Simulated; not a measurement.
RuN: convergence with ecutfock ratio

Crystal: RuN.

```
Ru N
1.0
     0.00000    2.28214    2.28214
     2.28214    0.00000    2.28214
     2.28214    2.28214    0.00000
Ru N
1 1
Cartesian
  0.0000 0.0000 0.0000
  1.1411 1.1411 1.1411
```

The cell comes from a database or a generator and needn't be the stable form of this composition.

* Program: an electronic-structure code
* Task: convergence study
* Functional: HSE06
* Potentials or basis: built-in PAW
* Cutoff: 420 eV
* Density cutoff: 1680 eV
* k mesh: 5 × 5 × 5
* Occupations: gaussian, width 0.05 eV
* Spin: no spin polarisation

These are the settings of the first run; the series varies ecutfock ratio, with any setting tied to it.

Hardware: 2 threads of Intel(R) Xeon(R) Processor @ 2.50GHz (Skylake/Cascade Lake), on a shared host.

Q: The values tried are 1, 2, 3, 4, loosest first. From which on does the energy stay within 1 meV/atom of the tightest run that finished?

A: From 2 on.

| ecutfock ratio | energy less the tightest run, at zero smearing (meV/atom) | SCF cycles | CPU time (s) | peak memory (GiB) |
| --- | --- | --- | --- | --- |
| 1 | 60.69 | 19 | 22 | 0.54 |
| 2 | 0.30 | 18 | 24 | 0.58 |
| 3 | 0.00 | 18 | 30 | 0.64 |
| 4 | 0.00 | 18 | 28 | 0.65 |

The tightest run that finished is the yardstick and may itself not be fully converged.

Caveat, for the tightest run too: the k mesh is coarse (spacing up to 0.48 Å⁻¹), so the values aren't converged, least of all with exact exchange.
